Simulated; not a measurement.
Working through a formation energy from the elements of AlCo3C and its elements

With the DFT code, driven from Python.

At the Python prompt:
```pycon
>>> from collections import Counter
>>> import csv
>>> import warnings
>>> import dft
>>> import numpy as np
>>> PHASES = {
...     "AlCo3C": (
...         [(3.722911, 0.0, 0.0), (0.0, 3.722911, 0.0), (0.0, 0.0, 3.722911)],
...         [
...             ("Al", (0.0, 0.0, 0.0)),
...             ("Co", (0.0, 0.5, 0.5)),
...             ("Co", (0.5, 0.0, 0.5)),
...             ("Co", (0.5, 0.5, 0.0)),
...             ("C", (0.5, 0.5, 0.5)),
...         ],
...     ),
...     "Al": (
...         [(0.0, 2.024805, 2.024805), (2.024805, 0.0, 2.024805), (2.024805, 2.024805, 0.0)],
...         [
...             ("Al", (0.0, 0.0, 0.0)),
...         ],
...     ),
...     "Co": (
...         [(2.5074, 0.0, 0.0), (-1.2537, 2.171472, 0.0), (0.0, 0.0, 4.0699)],
...         [
...             ("Co", (1 / 3, 2 / 3, 0.25)),
...             ("Co", (2 / 3, 1 / 3, 0.75)),
...         ],
...     ),
...     "C": (
...         [(1.228029, 0.709003, 3.347011), (-1.228029, 0.709003, 3.347011), (0.0, -1.418005, 3.347011)],
...         [
...             ("C", (0.836, 0.836, 0.836)),
...             ("C", (0.164, 0.164, 0.164)),
...         ],
...     ),
... }
>>> MOMENTS = {"Co": 2.5}  # parallel starting moments in muB
>>> def build(vectors, sites):
...     crystal = dft.Crystal(lattice=dft.Lattice.of(vectors))
...     for symbol, position in sites:
...         crystal = crystal.atom(symbol, position)
...     return crystal
...
>>> POLARISED = {"AlCo3C", "Co"}
>>> def solve(name, crystal):
...     calc = crystal.calculation()
...     calc = calc.basis(320)
...     calc = calc.functional("pbesol", dispersion="d3bjatm")
...     calc = calc.scf(tolerance=1e-09).kpoints(spacing=0.3)
...     calc = calc.occupations("fermi_dirac", width=0.05)
...     calc = calc.stress()
...     if name in POLARISED:
...         calc = calc.spin("collinear")
...     calc = calc.relax(force_tolerance=0.03, cell=True)
...     return calc.run(threads=1)
...
>>> def counts(outcome):
...     return Counter(site.symbol for site in outcome.lattice.sites)
...
>>> def formation_energy(outcome, mu):
...     n = counts(outcome)
...     return (outcome.report["energy_sigma0_ev"] - sum(k * mu[element] for element, k in n.items())) / sum(n.values())
...
>>> def volume_per_atom(outcome):
...     return abs(np.linalg.det(outcome.lattice.cell_ang)) / len(outcome.lattice.sites)
...
>>> warnings.simplefilter("ignore", dft.DeckWarning)
>>> phases = {name: build(*cell) for name, cell in PHASES.items()}
>>> for name in ["AlCo3C", "Co"]:
...     phases[name] = phases[name].moments({e: m for e, m in MOMENTS.items() if e in phases[name].species()})
...
>>> done = {name: solve(name, crystal) for name, crystal in phases.items()}
RunWarning: the starting moments were not kept: the SCF closed with an absolute magnetisation of 2.3e-6 μB, where they sum to 7.5 μB in size (3 sites). That is at most 0.1 of that sum. Measured as dr2_m measures the in/out step, that magnetisation stands [...]
>>> # chemical potentials of the elements at zero temperature
>>> references = {"Al": "Al", "Co": "Co", "C": "C"}
>>> mu = {element: done[name].report["energy_sigma0_ev"] / len(done[name].lattice.sites) for element, name in references.items()}
>>> target = done["AlCo3C"]
>>> heat = formation_energy(target, mu)
>>> rows = [(name, len(o.lattice.sites), volume_per_atom(o), formation_energy(o, mu)) for name, o in done.items()]
>>> with open("formation.csv", "w", newline="") as handle:
...     writer = csv.writer(handle)
...     writer.writerow(["phase", "atoms", "V (A^3/atom)", "E_form (eV/atom)"])
...     writer.writerows([round(v, 4) if isinstance(v, float) else v for v in row] for row in rows)
...
43
>>> print(open("formation.csv").read())
phase,atoms,V (A^3/atom),E_form (eV/atom)
AlCo3C,5,9.7534,-0.3062
Al,1,15.7204,0.0
Co,2,10.3146,0.0
C,2,8.7579,0.0
```

Notes:
- These settings explore the input space; cutoff and mesh may be short of convergence.
- The cutoff lies under the one recommended for these potentials.
- The SCF didn't keep the moments it started from (some shrank, vanished or turned); what is printed is the state reached.
- Dispersion corrections can be off by several per cent in the lattices of metals, and by several GPa in the pressure at a fixed cell.
- For the metals among these phases the mesh is modest: differences between phases can be off by up to 40 meV an atom.
- The cells come from databases of deposited and of computed structures, and not all need be stable phases.
- Warnings are shown shortened and without file and line.
- The compound is the structure given, not necessarily its lowest; energies are at zero temperature, with no correction for gases. Magnetic phases start from parallel moments and may not end in their lowest magnetic state. A semilocal functional's error on such energies is often 0.05 to 0.1 eV an atom, and 0.1 to 0.3 eV against gases such as O2 or F2.
- The script silences the warnings on its input, which a real study should read.
- Run time: 110 s on 1 thread of Intel(R) Xeon(R) Platinum 8488C (Sapphire Rapids) (shared host), peak memory 0.45 GiB.
